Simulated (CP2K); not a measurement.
# MnRh (Pm-3m) in CP2K: equation of state

How stiff is MnRh in PBEsol, and what volume does it want? The cell is scaled to several volumes.

All numbers are computed with CP2K 2026.2; they aren't measurements. Logs are shortened: lines on timing, memory, paths and dates and some standing lists are left out, and cuts for length are marked.

## (1) The structure

The structure is cubic, space group Pm-3m (No. 221). Conventional cell: a = 3.044 Å, b = 3.044 Å, c = 3.044 Å, α = 90.00°, β = 90.00°, γ = 90.00°. Rh (site symmetry m-3m) has 8 Mn at 2.64 Å as nearest neighbours. Mn (site symmetry m-3m) has 8 Rh at 2.64 Å as nearest neighbours.

## (2) Single point, PBEsol, collinear spin, ferromagnetic start, 14.10 Å³/atom

File mnrh_eos.inp:

```
&GLOBAL
  PROJECT mnrh_eos
  RUN_TYPE ENERGY_FORCE
  PRINT_LEVEL LOW
&END GLOBAL
&FORCE_EVAL
  METHOD QS
  STRESS_TENSOR ANALYTICAL
  &DFT
    BASIS_SET_FILE_NAME BASIS_MOLOPT_UZH
    BASIS_SET_FILE_NAME BASIS_MOLOPT_UCL
    POTENTIAL_FILE_NAME POTENTIAL_UZH
    UKS T
    MULTIPLICITY 7
    &MGRID
      CUTOFF 500
      REL_CUTOFF 60
      NGRIDS 5
    &END MGRID
    &QS
      METHOD GPW
      EPS_DEFAULT 1.0E-10
    &END QS
    &KPOINTS
      SCHEME MONKHORST-PACK 9 9 9
      GAMMA_CENTERED T
      SYMMETRY T
      SYMMETRY_BACKEND SPGLIB
    &END KPOINTS
    &SCF
      SCF_GUESS ATOMIC
      EPS_SCF 1.0E-6
      MAX_SCF 150
      ADDED_MOS 16 22
      CHOLESKY OFF
      EPS_EIGVAL 1.0E-7
      &DIAGONALIZATION ON
        ALGORITHM STANDARD
      &END DIAGONALIZATION
      &MIXING ON
        METHOD PULAY_MIXING
        ALPHA 0.4
        BETA 1.5
        NBUFFER 6
      &END MIXING
      &SMEAR ON
        METHOD FERMI_DIRAC
        ELECTRONIC_TEMPERATURE 580.23
      &END SMEAR
    &END SCF
    &XC
      &XC_FUNCTIONAL
        &PBE
          PARAMETRIZATION PBESOL
        &END PBE
      &END XC_FUNCTIONAL
    &END XC
    &PRINT
      &KPOINTS ON
      &END KPOINTS
      &MULLIKEN ON
      &END MULLIKEN
      &MO ON
        ENERGIES T
        OCCUPATION_NUMBERS T
        &EACH
          QS_SCF 0
        &END EACH
        ADD_LAST NUMERIC
      &END MO
    &END PRINT
  &END DFT
  &SUBSYS
    &CELL
      A 3.0440000000 0.0000000000 0.0000000000
      B 0.0000000000 3.0440000000 0.0000000000
      C 0.0000000000 0.0000000000 3.0440000000
      PERIODIC XYZ
    &END CELL
    &COORD
      SCALED
      Rh  0.5000000000 0.5000000000 0.5000000000
      Mn  0.0000000000 0.0000000000 0.0000000000
    &END COORD
    &KIND Rh
      BASIS_SET TZVP-MOLOPT-PBE-GTH-q17
      POTENTIAL GTH-PBE-q17
      MAGNETIZATION 0.6
    &END KIND
    &KIND Mn
      BASIS_SET TZVP-MOLOPT-SR-GTH-q15
      POTENTIAL GTH-PBE-q15
      POTENTIAL_FILE_NAME GTH_POTENTIALS
      MAGNETIZATION 4.0
    &END KIND
    &PRINT
      &ATOMIC_COORDINATES ON
      &END ATOMIC_COORDINATES
      &CELL ON
      &END CELL
      &SYMMETRY ON
      &END SYMMETRY
    &END PRINT
  &END SUBSYS
  &PRINT
    &FORCES ON
    &END FORCES
    &STRESS_TENSOR ON
    &END STRESS_TENSOR
  &END PRINT
&END FORCE_EVAL
```

Potentials or basis: POTENTIAL_UZH Rh GTH-PBE-q17; GTH_POTENTIALS Mn GTH-PBE-q15; TZVP-MOLOPT-PBE-GTH, TZVP-MOLOPT-SR-GTH basis.

Started as:

```
> OMP_NUM_THREADS=1 cp2k.psmp -i mnrh_eos.inp -o mnrh_eos.out
```

mnrh_eos.out:

```text

 CP2K| version string:                                       CP2K version 2026.2
 CP2K| Input file name                                              mnrh_eos.inp

 GLOBAL| Force Environment number                                              1
 GLOBAL| Basis set file name                                    BASIS_MOLOPT_UZH
 GLOBAL| Potential file name                                       POTENTIAL_UZH
 GLOBAL| MM Potential file name                                     MM_POTENTIAL
 GLOBAL| Coordinate file name                                      __STD_INPUT__
 GLOBAL| Method name                                                        CP2K
 GLOBAL| Project name                                                   mnrh_eos
 GLOBAL| Run type                                                   ENERGY_FORCE
 GLOBAL| FFT library                                                       FFTW3
[... 8 lines left out ...]
 GLOBAL| CPU model name                                                  UNKNOWN

 CELL| Volume [angstrom^3]:                                            28.205509
 CELL| Vector a [angstrom]:       3.044     0.000     0.000   |a| =     3.044000
 CELL| Vector b [angstrom]:       0.000     3.044     0.000   |b| =     3.044000
 CELL| Vector c [angstrom]:       0.000     0.000     3.044   |c| =     3.044000
 CELL| Angle (b,c), alpha [degree]:                                    90.000000
 CELL| Angle (a,c), beta  [degree]:                                    90.000000
 CELL| Angle (a,b), gamma [degree]:                                    90.000000
 CELL| Numerically orthorhombic:                                             YES
 CELL| Periodicity                                                           XYZ

 CELL_REF| Volume [angstrom^3]:                                        28.205509
 CELL_REF| Vector a [angstrom     3.044     0.000     0.000   |a| =     3.044000
 CELL_REF| Vector b [angstrom     0.000     3.044     0.000   |b| =     3.044000
 CELL_REF| Vector c [angstrom     0.000     0.000     3.044   |c| =     3.044000
 CELL_REF| Angle (b,c), alpha [degree]:                                90.000000
 CELL_REF| Angle (a,c), beta  [degree]:                                90.000000
 CELL_REF| Angle (a,b), gamma [degree]:                                90.000000
 CELL_REF| Numerically orthorhombic:                                         YES
 CELL_REF| Periodicity                                                       XYZ

[... 9 lines left out ...]

  Total number of            - Atomic kinds:                                   2
                             - Atoms:                                          2
                             - Shell sets:                                     2
                             - Shells:                                        22
                             - Primitive Cartesian functions:                 13
                             - Cartesian basis functions:                     82
                             - Spherical basis functions:                     70

  Maximum angular momentum of- Orbital basis functions:                        3
                             - Local part of the GTH pseudopotential:          2
                             - Non-local part of the GTH pseudopotential:      4

 MODULE QUICKSTEP: ATOMIC COORDINATES IN ANGSTROM

   Atom Kind Element         X             Y             Z       Z(eff)     Mass
      1    1 Rh   45      1.522000      1.522000      1.522000  17.0000 102.9055
      2    2 Mn   25      0.000000      0.000000      0.000000  15.0000  54.9380

 Crystal Symmetry Information
       International Symbol:                                               Pm-3m
       Point Group Symbol:                                                  m-3m
       Schoenflies Symbol:                                                  Oh^1
       Number of Symmetry Operations:                                         48

 SCF PARAMETERS         Density guess:                                    ATOMIC
                        --------------------------------------------------------
                        max_scf:                                             150
                        max_scf_history:                                       0
                        max_diis:                                              4
[... 5 lines left out ...]
                        --------------------------------------------------------
                        level_shift [a.u.]:                             0.000000
                        added MOs                                        16   22
                        --------------------------------------------------------
                        Mixing method:                              PULAY_MIXING
                                                charge density mixing in g-space
                        --------------------------------------------------------
[... 9 lines left out ...]
 *******************************************************************************
 BRILLOUIN| K-point scheme                                        Monkhorst-Pack
 BRILLOUIN| K-Point grid                                             9    9    9
 BRILLOUIN| Gamma-centered k-point mesh                                     ON
 BRILLOUIN| K-point symmetry accuracy                               0.100000E-05
 BRILLOUIN| K-Point point group symmetrization                                ON
 BRILLOUIN| Symmetry backend                                             SPGLIB
 BRILLOUIN| Symmetry reduction method                                    SPGLIB
 BRILLOUIN| Wavefunction type                                            COMPLEX
 BRILLOUIN| List of Kpoints [2 Pi/Bohr]                                       35
 BRILLOUIN| Number           Weight            X              Y              Z
 BRILLOUIN|     1           0.01097       -0.44444       -0.44444       -0.44444
 BRILLOUIN|     2           0.03292       -0.44444       -0.44444       -0.33333
 BRILLOUIN|     3           0.03292       -0.44444       -0.44444       -0.22222
 BRILLOUIN|     4           0.03292       -0.44444       -0.44444       -0.11111
 BRILLOUIN|     5           0.01646       -0.44444       -0.44444        0.00000
 BRILLOUIN|     6           0.03292       -0.44444       -0.33333       -0.33333
[... 27 lines left out ...]
 BRILLOUIN|    34           0.00823       -0.11111        0.00000        0.00000
 BRILLOUIN|    35           0.00137        0.00000        0.00000        0.00000
 *******************************************************************************

 Extrapolation method: initial_guess

 Spin 1

 Number of electrons:                                                         19
 Number of occupied orbitals:                                                 19
 Number of molecular orbitals:                                                35

 Spin 2

 Number of electrons:                                                         13
 Number of occupied orbitals:                                                 13
 Number of molecular orbitals:                                                35

 Number of orbital functions:                                                 70
 Number of independent orbital functions:                                     70

 SCF WAVEFUNCTION OPTIMIZATION

  Step     Update method      Time    Convergence         Total energy    Change
  ------------------------------------------------------------------------------
     1 NoMix/Diag. 0.40E+00   11.3     1.12789495      -213.8797700817 -2.14E+02
     2 Pulay/Diag. 0.40E+00   10.2     0.08532268      -215.5451192454 -1.67E+00
     3 Pulay/Diag. 0.40E+00   10.3     0.09328436      -213.7155756553  1.83E+00
     4 Pulay/Diag. 0.40E+00   10.3     0.06053638      -213.1540993743  5.61E-01
     5 Pulay/Diag. 0.40E+00   10.3     0.01417220      -213.5263741035 -3.72E-01
     6 Pulay/Diag. 0.40E+00   10.2     0.00923834      -213.4307743140  9.56E-02
     7 Pulay/Diag. 0.40E+00   10.3     0.00294619      -213.4816707997 -5.09E-02
     8 Pulay/Diag. 0.40E+00   10.2     0.00279506      -213.4533891597  2.83E-02
     9 Pulay/Diag. 0.40E+00   10.4     0.00147192      -213.4295069066  2.39E-02
    10 Pulay/Diag. 0.40E+00   10.3     0.00093110      -213.4175953324  1.19E-02
    11 Pulay/Diag. 0.40E+00   10.3     0.00051364      -213.4158607189  1.73E-03
    12 Pulay/Diag. 0.40E+00   10.2     0.00008515      -213.4177124985 -1.85E-03
    13 Pulay/Diag. 0.40E+00   10.4     0.00003194      -213.4164379532  1.27E-03
    14 Pulay/Diag. 0.40E+00   10.2     0.00006278      -213.4145011893  1.94E-03
    15 Pulay/Diag. 0.40E+00   10.3     0.00005386      -213.4111969838  3.30E-03
    16 Pulay/Diag. 0.40E+00   10.3     0.00032449      -213.4087416019  2.46E-03
    17 Pulay/Diag. 0.40E+00   10.5     0.00028977      -213.4100888267 -1.35E-03
    18 Pulay/Diag. 0.40E+00   10.4     0.00001024      -213.4157346753 -5.65E-03
    19 Pulay/Diag. 0.40E+00   10.3     0.00000473      -213.4165092477 -7.75E-04
    20 Pulay/Diag. 0.40E+00   10.4     0.00000342      -213.4165287529 -1.95E-05
    21 Pulay/Diag. 0.40E+00   10.5     0.00000043      -213.4165441330 -1.54E-05

  *** SCF run converged in    21 steps ***

  Electronic density on regular grids:        -31.9999999996        0.0000000004
  Core density on regular grids:               31.9999999990       -0.0000000010
  Total charge density on r-space grids:       -0.0000000006
  Total charge density g-space grids:          -0.0000000006

  Overlap energy of the core charge distribution:               0.00000000000000
  Self energy of the core charge distribution:               -371.24372355808123
  Core Hamiltonian energy:                                     94.44127148494525
  Hartree energy:                                              86.02208503476054
  Exchange-correlation energy:                                -22.63558190540322
  Electronic entropic energy:                                  -0.00059518832151
  Fermi energy:                                                 0.51849234173525

  Total energy:                                              -213.41654413302641
  Total energy (extrapolated to T->0):                       -213.41624653886566

 MO| ALPHA EIGENVALUES AND OCCUPATION NUMBERS FOR K POINT 1
 MO|
 MO|  Index      Eigenvalue [a.u.]        Eigenvalue [eV]             Occupation
 MO|      1              -2.553673             -69.488970               1.000000
 MO|      2              -2.359137             -64.195395               1.000000
 MO|      3              -1.300260             -35.381883               1.000000
 MO|      4              -1.300215             -35.380650               1.000000
 MO|      5              -1.300215             -35.380650               1.000000
 MO|      6              -1.184770             -32.239222               1.000000
[... 560 lines left out ...]
 MO|     34               1.866086              50.778786               0.000000
 MO|     35               1.948625              53.024780               0.000000
 MO| Sum:                                                              13.999998
 MO| E(Fermi):            0.518492 a.u.         14.108894 eV

 [... the levels of further k-points ...]

  Integrated spin density:                                          4.0875284034
  Integrated absolute spin density:                                 4.1412399426

 !-----------------------------------------------------------------------------!
                     Mulliken Population Analysis

 #  Atom  Element  Kind  Atomic population (alpha,beta) Net charge  Spin moment
       1     Rh       1         8.728942     8.498129    -0.227070     0.230813
       2     Mn       2         9.314823     5.458107     0.227070     3.856715
 # Total charge and spin       18.043764    13.956236     0.000000     4.087528

 !-----------------------------------------------------------------------------!

 ENERGY| Total FORCE_EVAL ( QS ) energy [hartree]           -213.416530528151100

 FORCES| Atomic forces [hartree/bohr]
 FORCES|   Atom     x               y               z               |f|
 FORCES|      1 -2.93433348E-11 -2.93661542E-11 -2.93332324E-11   5.08314945E-11
 FORCES|      2  3.00638124E-09  3.00641025E-09  3.00636037E-09   5.20720976E-09
 FORCES| Sum     2.97703791E-09  2.97704410E-09  2.97702713E-09
 FORCES| Total atomic force                                       5.15637827E-09

 STRESS| Analytical stress tensor [bar]
 STRESS|                        x                   y                   z
 STRESS|      x       -8.69270519074E+04   1.73707664202E-03   1.73546246322E-03
 STRESS|      y        1.73707664202E-03  -8.69270519075E+04   1.73626530088E-03
 STRESS|      z        1.73546246322E-03   1.73626530088E-03  -8.69270519074E+04
 STRESS| 1/3 Trace                                            -8.69270519074E+04
 STRESS| Determinant                                          -6.56847956165E+14

 STRESS| Eigenvectors and eigenvalues of the analytical stress tensor [bar]
 STRESS|                        1                   2                   3
 STRESS| Eigenvalues  -8.69270536446E+04  -8.69270536427E+04  -8.69270484349E+04
 STRESS|      x          -0.573776247210     -0.580852116690      0.577400759156
 STRESS|      y           0.789957553982     -0.206378994462      0.577386156356
 STRESS|      z          -0.216212582991      0.787412553355      0.577263882271
```

It took 4.1 min on 1 thread of Arm Neoverse V1, shared host; peak memory 0.47 GiB.

What came out:

| Item | Value |
| --- | --- |
| Free energy | -5807.3591 eV |
| Pressure | -8.7 GPa |
| Net moment | 4.09 μB per cell |
| Absolute moment | 4.14 μB per cell |
| Site moments | Rh +0.23; Mn +3.86 μB |
| Mulliken charges | Rh -0.23; Mn +0.23 e |

Caveat: Mulliken charges move with the basis; the potentials were made for another functional, which shifts forces and pressure; the basis of atomic orbitals isn't converged, which shifts pressures, moduli and gaps.

## (3) Single point, PBEsol, collinear spin, ferromagnetic start, 13.82 Å³/atom (volume scaled by 0.98)

Edit mnrh_eos.inp of step 2 so:

```diff
@@ -14,2 +14,3 @@
     MULTIPLICITY 7
+    WFN_RESTART_FILE_NAME previous-RESTART.kp
     &MGRID
@@ -30,3 +31,3 @@
     &SCF
-      SCF_GUESS ATOMIC
+      SCF_GUESS RESTART
       EPS_SCF 1.0E-6
@@ -74,5 +75,5 @@
     &CELL
-      A 3.0440000000 0.0000000000 0.0000000000
-      B 0.0000000000 3.0440000000 0.0000000000
-      C 0.0000000000 0.0000000000 3.0440000000
+      A 3.0235698542 0.0000000000 0.0000000000
+      B 0.0000000000 3.0235698542 0.0000000000
+      C 0.0000000000 0.0000000000 3.0235698542
       PERIODIC XYZ
```

Potentials or basis: POTENTIAL_UZH Rh GTH-PBE-q17; GTH_POTENTIALS Mn GTH-PBE-q15; TZVP-MOLOPT-PBE-GTH, TZVP-MOLOPT-SR-GTH basis.

Started as:

```
> OMP_NUM_THREADS=1 cp2k.psmp -i mnrh_eos.inp -o mnrh_eos.out
```

Run time: 7 min. Hardware: 1 thread of Arm Neoverse V1, shared host; peak memory 0.49 GiB.

Results (log left out):

| Property | Result |
| --- | --- |
| Free energy | -5807.3837 eV |
| Pressure | -5.2 GPa |
| Net moment | 4.08 μB per cell |
| Absolute moment | 4.13 μB per cell |
| Site moments | Rh +0.25; Mn +3.83 μB |
| Mulliken charges | Rh -0.23; Mn +0.23 e |

Caveat: Mulliken charges move with the basis; the potentials were made for another functional, which shifts forces and pressure; the basis of atomic orbitals isn't converged, which shifts pressures, moduli and gaps.

## (4) Single point, PBEsol, collinear spin, ferromagnetic start, 14.38 Å³/atom (volume scaled by 1.02)

Edit mnrh_eos.inp of step 3 so:

```diff
@@ -75,5 +75,5 @@
     &CELL
-      A 3.0235698542 0.0000000000 0.0000000000
-      B 0.0000000000 3.0235698542 0.0000000000
-      C 0.0000000000 0.0000000000 3.0235698542
+      A 3.0641595279 0.0000000000 0.0000000000
+      B 0.0000000000 3.0641595279 0.0000000000
+      C 0.0000000000 0.0000000000 3.0641595279
       PERIODIC XYZ
```

Started as:

```
> OMP_NUM_THREADS=1 cp2k.psmp -i mnrh_eos.inp -o mnrh_eos.out
```

It took 3.3 min on 1 thread of Arm Neoverse V1, shared host; peak memory 0.46 GiB.

It converged, with:

```yaml
Free_energy: -5807.3229 eV
Pressure: -11.8 GPa
Net_moment: 4.09 μB per cell
Absolute_moment: 4.15 μB per cell
Site_moments: Rh +0.21; Mn +3.89 μB
Mulliken_charges: Rh -0.22; Mn +0.22 e
```

Caveat: Mulliken charges move with the basis; the potentials were made for another functional, which shifts forces and pressure; the basis of atomic orbitals isn't converged, which shifts pressures, moduli and gaps.

## (5) Single point, PBEsol, collinear spin, ferromagnetic start, 13.54 Å³/atom (volume scaled by 0.96)

Edit mnrh_eos.inp of step 4 so:

```diff
@@ -75,5 +75,5 @@
     &CELL
-      A 3.0641595279 0.0000000000 0.0000000000
-      B 0.0000000000 3.0641595279 0.0000000000
-      C 0.0000000000 0.0000000000 3.0641595279
+      A 3.0028598217 0.0000000000 0.0000000000
+      B 0.0000000000 3.0028598217 0.0000000000
+      C 0.0000000000 0.0000000000 3.0028598217
       PERIODIC XYZ
```

Started as:

```
> OMP_NUM_THREADS=1 cp2k.psmp -i mnrh_eos.inp -o mnrh_eos.out
```

Wall time 4 min (1 thread of Arm Neoverse V1, shared host); peak memory 0.49 GiB.

It converged, with:

| Item | Value |
| --- | --- |
| Free energy | -5807.3950 eV |
| Pressure | -1.2 GPa |
| Net moment | 4.06 μB per cell |
| Absolute moment | 4.11 μB per cell |
| Site moments | Rh +0.27; Mn +3.79 μB |
| Mulliken charges | Rh -0.24; Mn +0.24 e |

Caveat: Mulliken charges move with the basis; the potentials were made for another functional, which shifts forces and pressure; the basis of atomic orbitals isn't converged, which shifts pressures, moduli and gaps.

(Part 1 of 2 ends here.)
